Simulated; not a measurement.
# Al2O3: energy along a strain

Al2O3, R-3c, a = 4.759 Å, c = 12.995 Å. The program: r2SCAN, PAW, 500 eV, Γ-centred 6×6×6 mesh on 10 atoms, Gaussian smearing 0.05 eV; no spin polarisation. Cell vectors (Å): 2.380 1.374 4.332; -2.380 1.374 4.332; 0.000 -2.748 4.332. The cell is strained by x per cent times the pattern (0 0 0 1 0 0) in the order xx yy zz yz xz xy (engineering shears), with fractional coordinates held. y is the free energy over the start, V0 = 8.496 Å³/atom. Points with a strain past 8.5 % were computed too (3) and aren't used here.

```
x (%) y (meV/atom)
-7.50             ?
-5.00         11.05
-2.50          2.75
 0.00          0.00
 2.50          2.73
 5.00         10.93
 7.50         24.63
```

Problem. Fit y = c2 x² + c3 x³ to the other rows, get the stiffness along the pattern, and predict the missing energy.

Solution. Least squares on the rows shown. y = 0.44005 x² − 0.00031981 x³. The clamped-ion stiffness p·C·p = 2 × 4.401 eV × 160.2 / 8.496 Å³ = 166 GPa, which is C44 in these axes. At x = -7.50 the fit asked for gives 24.89 meV/atom. The run gave 25.04 meV/atom, so the fit is 0.15 meV/atom too low, a small miss on the scale of the series.

The energy is nearly parabolic in the shear, but the negative side is slightly costlier at every matched amplitude. Trigonal symmetry allows this: no operation of the corundum point group reverses a yz shear, so the two senses distort the Al–O octahedra differently and a cubic term survives. The miss at -7.50 probably comes from a weak quartic stiffening that the fit leaves out. With only the positive end point at the largest amplitude, that even contribution is partly absorbed by the cubic coefficient, which then understates the asymmetry.

The large stiffness reflects a dense network of short, strongly polar Al–O bonds, which a homogeneous shear must stretch and compress as well as bend. The value of 166 GPa lies above the measured C44 of corundum, as expected when the Al and O sublattices cannot shift to relieve the bond strain. Internal relaxation can only lower this constant, so the result supports an upper bound within this functional rather than a prediction of the measured modulus.

Run times: 10 of the runs behind this (r2SCAN single point; inputs of 10 atoms) took 3.2 to 5.3 s of wall time each (median 5 s), on 2 threads of AMD EPYC 9R45 (Zen 5). Launch command: `dft run input.yaml --threads 2 --pin off --max-ram 5120MiB --backend cpu --events-out ev --progress --plain --runs-dir out`. The hosts were shared, so the times are rough. The program was a development build.
